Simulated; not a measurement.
Runs of the program on Zn. The structure is monoclinic, space group C2/m (No. 12). The conventional cell has a = 4.536 Å, b = 2.617 Å, c = 7.472 Å, α = 90.00°, β = 102.30°, γ = 90.00°. Zn (site symmetry m) is surrounded by 12 Zn at 2.62 to 2.89 Å. Zn (site symmetry 2/m) is surrounded by 12 Zn at 2.62 to 2.89 Å. This isn't the form of Zn at room conditions, which is hcp.

```csv
task,level,cutoff (eV),basis error allowed,pressure (GPa),V0 of scaled cells (Å³/atom),B0 (GPa),largest force (eV/Å)
single point,PBEsol,277,0.001 eV/atom,-1.3,-,-,0.01
equation of state,PBEsol,-,0.001 eV/atom,-,14.24,90,-
band structure,LDA,256,0.002 eV/atom,(a),-,-,0.01
band structure,PBEsol,256,0.002 eV/atom,-1.3,-,-,0.01
band structure,r2SCAN,256,0.002 eV/atom,-0.1,-,-,-
equation of state,r2SCAN,-,0.002 eV/atom,-,14.42,(b),-
```

Alike in all rows: potentials or basis all-electron LAPW, scalar-relativistic; no spin polarisation; cell as given; k mesh 12 × 12 × 4; smearing fermi-dirac 0.05 eV.

Fill in the values left out.

(a) -5.2; (b) 89.

Caveats: the cell was scaled at fixed shape and fractional positions, which overstates the stiffness of a crystal with free parameters, most of all of layers and chains (some runs).

Not every run made on this cell is shown here.

Wall-clock times with 3 atoms in the input: LDA band structure, 31 s; PBEsol band structure, 32 s; PBEsol single point, 34 s; r2SCAN band structure, 35 s; r2SCAN equation of state, 2.1 min; PBEsol equation of state, 3.8 min. They ran on 2 threads of Arm Neoverse V2 or Intel Xeon 6975P-C (Granite Rapids). This isn't a like-for-like benchmark. The hosts were shared, so the times are rough. The program was a development build.
